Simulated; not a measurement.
# Does relaxation matter for the field gradients of Si₃N₄?

Start: an entry of the Crystallography Open Database (COD).

Space group P31c (No. 159); a = 7.7809, c = 5.6407 Å, γ = 120.00°.

```
site  Wyckoff  site symmetry       x       y       z
 Si1       6c              1  0.0808  0.5182  0.6898
 Si7       6c              1  0.2506  0.1688  0.4741
 N13       2a            3..  0.0000  0.0000  0.5000
 N15       2b            3..  0.3333  0.6667  0.6368
 N17       6c              1  0.6570  0.6142  0.4674
 N23       6c              1  0.3102  0.3160  0.7279
```

One atom of each set is listed.

Level of theory: DFT, PBE, plane waves and PAW, scalar-relativistic, 420 eV cutoff, Γ-centred 4×4×5 k-points, Fermi–Dirac smearing 0.02 eV.

The largest force at the start is 1.9 eV/Å. Relaxing the ions at fixed cell moves them by 0.091 Å at most (atom 13, N) and 0.051 Å rms. End positions:

Si1 (0.0824, 0.5120, 0.6903)
Si7 (0.2535, 0.1675, 0.4829)
N13 (0.0000, 0.0000, 0.4838)
N15 (0.3333, 0.6667, 0.6329)
N17 (0.6557, 0.6101, 0.4631)
N23 (0.3155, 0.3187, 0.7295)

| site | moved (Å) | first shell before | first shell after | V_zz before (10²¹ V/m²) | η before |
| --- | --- | --- | --- | --- | --- |
| Si1 | 0.056 | 4 N at 1.72–1.82 Å | 4 N at 1.74–1.76 Å | 2.08 | 0.78 |
| Si7 | 0.058 | 4 N at 1.68–1.76 Å | 4 N at 1.73–1.74 Å | -1.68 | 0.29 |
| N13 | 0.091 | 3 Si at 1.73 Å | 3 Si at 1.74 Å | -5.17 | 0.00 |
| N15 | 0.022 | 3 Si at 1.74 Å | 3 Si at 1.74 Å | -3.73 | 0.00 |
| N17 | 0.037 | 3 Si at 1.75–1.82 Å | 3 Si at 1.74–1.76 Å | -4.85 | 0.14 |
| N23 | 0.037 | 3 Si at 1.68–1.75 Å | 3 Si at 1.73–1.75 Å | -4.48 | 0.16 |

Q: What are V_zz and η after the relaxation?

A: 

```
site  V_zz after  η after  change of V_zz
 Si1       -1.54     0.98               –
 Si7        0.87     0.72           +2.55
 N13       -5.57     0.00           -0.40
 N15       -3.86     0.00           -0.13
 N17       -4.63     0.12           +0.22
 N23       -4.47     0.11           +0.01
```

The largest change of V_zz along a kept axis is on Si7, from -1.68 to 0.87. In per cent, |V_zz| changes by -4 to +8 on N (all sites that start above 0.5, bar those whose gradient vanishes or changes sign or whose main axis turns by over 40°). Where |V_zz| stays above 0.1 and the axes keep their order, η moves most on Si7, from 0.29 to 0.72. V_zz changes sign on Si7 (axis turned by 39°). On Si1 the largest principal value lies along another axis in the second run, so the two V_zz can't be compared directly.

Run times: of two timed runs behind this (inputs of 28 atoms), the shorter took 37 s of wall time and the longer 1.7 min, on one thread of Intel Xeon Platinum 8375C (Ice Lake). Launch command: `dft run input.yaml --threads 1 --pin off --max-ram 2560MiB --backend cpu --events-out ev --progress --plain --runs-dir out`. The hosts were shared, and the program was a development build.
